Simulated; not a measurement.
The system is LaC2.

```
CELL_PARAMETERS angstrom
-1.96700 1.96700 3.28600
1.96700 -1.96700 3.28600
1.96700 1.96700 -3.28600
ATOMIC_POSITIONS crystal
La 0.00000 0.00000 0.00000
C 0.59700 0.59700 0.00000
C 0.40300 0.40300 0.00000
```

* Program: an electronic-structure code
* Task: relaxation of cell and atoms
* Functional: revPBE
* Dispersion: D3(BJ)
* Potentials or basis: built-in PAW
* Cutoff: 420 eV (not typed: the program's choice for these potentials)
* k mesh: 10 × 10 × 10
* Occupations: fermi-dirac, width 0.05 eV
* Spin: no spin polarisation

At the start: volume 16.95 Å³/atom.

Problem. How do energy, volume and symmetry change on relaxing?

Solution. It ends after 5 steps and the volume is 16.64 Å³/atom (-1.9 %); space group I4/mmm (No. 139, to 0.05 Å).

Step by step:
| step | energy change (eV) | largest force (eV/Å) | volume (Å³) |
| --- | --- | --- | --- |
| 1 | 0.0000 | 1.4927 | 50.86 |
| 2 | -0.0232 | 0.1258 | 49.93 |
| 3 | -0.0234 | 0.0113 | 49.90 |
| 4 | -0.0234 | 0.0001 | 49.91 |
| 5 | -0.0224 | 0.0009 | 49.91 |

Final structure:
```
CELL_PARAMETERS angstrom
-1.95379 1.95379 3.26855
1.95379 -1.95379 3.26855
1.95379 1.95379 -3.26855
ATOMIC_POSITIONS crystal
La 0.00000 0.00000 0.00000
C 0.59923 0.59923 0.00000
C 0.40077 0.40077 0.00000
```

Caveat: the plane-wave basis is chosen anew once the cell has moved, so the energies of steps on either side of that aren't comparable; the PAW data sets come from PBE, with cores solved anew for the run's functional, which leaves a small shift of forces and pressure.

Cost: the revPBE+D3(BJ) cell relaxation behind this (3 atoms in its input) needed 12 s of wall time on 2 threads of Intel Xeon Platinum 8375C (Ice Lake), with a peak memory of 0.46 GiB. Command: `dft run input.yaml --threads 2 --pin off --max-ram 5632MiB --backend cpu --events-out ev --progress --plain --runs-dir out`. The host was shared, so the time is rough. The program was a development build.
